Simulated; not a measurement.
# Hf2S: checking dH/dP = V

The calculation used an electronic-structure code, DFT PBE, scalar-relativistic, plane waves, PAW. Run with 420 eV cutoff, 12×12×4 k-mesh, Gaussian smearing of 0.10 eV, no spin polarisation.

Starting point, cell and atoms relaxed:

```yaml
crystal:
  lattice:
    - [3.38818, 0.00000, 0.00000]
    - [-1.69409, 2.93425, 0.00000]
    - [0.00000, 0.00000, 11.80504]
  atoms:
    - { symbol: Hf, position: [0.66667, 0.33333, 0.89940] }
    - { symbol: Hf, position: [0.33333, 0.66667, 0.39940] }
    - { symbol: Hf, position: [0.66667, 0.33333, 0.60060] }
    - { symbol: Hf, position: [0.33333, 0.66667, 0.10060] }
    - { symbol: S, position: [0.00000, 0.00000, 0.75000] }
    - { symbol: S, position: [0.00000, 0.00000, 0.25000] }
```

Cell and atoms were relaxed at each target pressure within the start's symmetry (P6_3/mmc), at zero temperature; other phases can be more stable under pressure. H = E + PV with P the target; E is the free energy at the smearing used, whose derivative the pressure is, per atom and counted from zero pressure.

Spin–orbit coupling is left out, which can shift energies with elements as heavy as these.

| P (GPa) | V (Å³/atom) | E − E0 (meV) | H − H0 (meV) |
| --- | --- | --- | --- |
| 0 | 19.560 | 0.0 | 0.0 |
| 2 | 19.262 | 1.8 | 242.3 |
| 5 | 18.869 | 10.4 | 599.3 |
| 10 | 18.282 | 37.6 | 1178.7 |
| 20 | 17.317 | 126.8 | 2288.5 |
| 40 | 15.889 | 388.9 | 4355.7 |

Q: Thermodynamics gives dH/dP = V along a relaxed path. Integrate V over P by the trapezoid rule and compare with the computed enthalpies.

A: With 1 eV/Å³ = 160.22 GPa, each step adds the mean volume times ΔP / 160.22:
```
P (GPa)  ∫V dP (meV) H − H0 (meV) difference (meV)
      2        242.3         242.3               0.0
      5        599.3         599.3               0.0
     10       1179.0        1178.7               0.3
     20       2290.0        2288.5               1.4
     40       4362.5        4355.7               6.8
```

V(P) curves upward, so the trapezoid rule runs high; integrating a smooth curve through the same points puts that excess at about 7.1 meV at 40 GPa, against the 6.8 meV found.

Q: At 40 GPa, how much of the enthalpy change is stored energy and how much is the PV term?

A: E rises by 389 meV/atom and PV is 40 × 15.889 / 160.22 = 3967 meV/atom, so PV makes 91 % of ΔH. So between rival structures at high pressure a small difference in volume can outweigh the difference in energy: 1 % of this volume is worth 39.7 meV/atom at this pressure.

Q: What bulk modulus do the lowest pressures give, and how is the compression shared among the axes?

A: From the pressures that the runs reached, -2.02 GPa (19.872 Å³) and 2.02 GPa (19.262 Å³), B = −ΔP/Δln V = 4.04 / 0.0312 = 129 GPa, a mean over that range. The linear compressibilities −Δln(length)/ΔP are 3.08 along a, 3.08 along b, 1.58 along c (in TPa⁻¹). With fixed angles they add up to 1/B: 7.73 against 7.73. Softest: a and b, at 40 % of the volume change per axis.

Timing: 7 of the runs behind this (inputs of 6 atoms) took 2.4 to 4.1 min of wall time each (median 2.8 min), on one thread of Arm Neoverse V1 or Intel Xeon Platinum 8175M (Skylake/Cascade Lake). Among them: PBE cell relaxation, 4.1 min. Launch command: `dft run input.yaml --threads 1 --pin off --max-ram 2560MiB --backend cpu --events-out ev --progress --plain --runs-dir out`. The hosts were shared, so the times are rough. The program was a development build.
